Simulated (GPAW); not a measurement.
**B2Ru: equation of state with PBEsol**

The system is B2Ru.

```
Ru B
1.0
     2.86500    0.00000    0.00000
     0.00000    4.64500    0.00000
     0.00000    0.00000    4.04500
Ru B
2 4
Direct
  0.50000 0.50000 0.15080
  0.00000 0.00000 0.84920
  0.50000 0.69100 0.63900
  0.50000 0.30900 0.63900
  0.00000 0.19100 0.36100
  0.00000 0.80900 0.36100
```

```json
{
 "Program": "GPAW 26.7.0",
 "Task": "equation of state",
 "Functional": "PBEsol",
 "Potentials or basis": "PAW data sets generated in the run's folder for this functional",
 "Cutoff": "800 eV",
 "Basis": "pw",
 "k mesh": "9 × 6 × 7",
 "Occupations": "fermi-dirac, width 0.05 eV",
 "Spin": "no spin polarisation"
}
```

* Equilibrium volume: 8.84 Å³/atom
* Bulk modulus at fixed shape and positions: 318 GPa
* Pressure derivative of the bulk modulus: 4.2

Energy against volume, from the lowest point:
```
volume (Å³/atom)  energy (meV/atom)
           8.433              20.04
           8.613               5.88
           8.792               0.00
           8.972               1.56
           9.151               9.85
           9.331              24.18
           9.510              43.96
```

Wall time 12 min on 4 MPI ranks on Intel(R) Xeon(R) Processor @ 2.50GHz (Skylake/Cascade Lake), on a shared host, peak memory 0.42 GiB a rank.

Caveat: the cell was scaled at fixed shape and fractional positions, which overstates the stiffness of a crystal with free parameters, most of all of layers and chains.
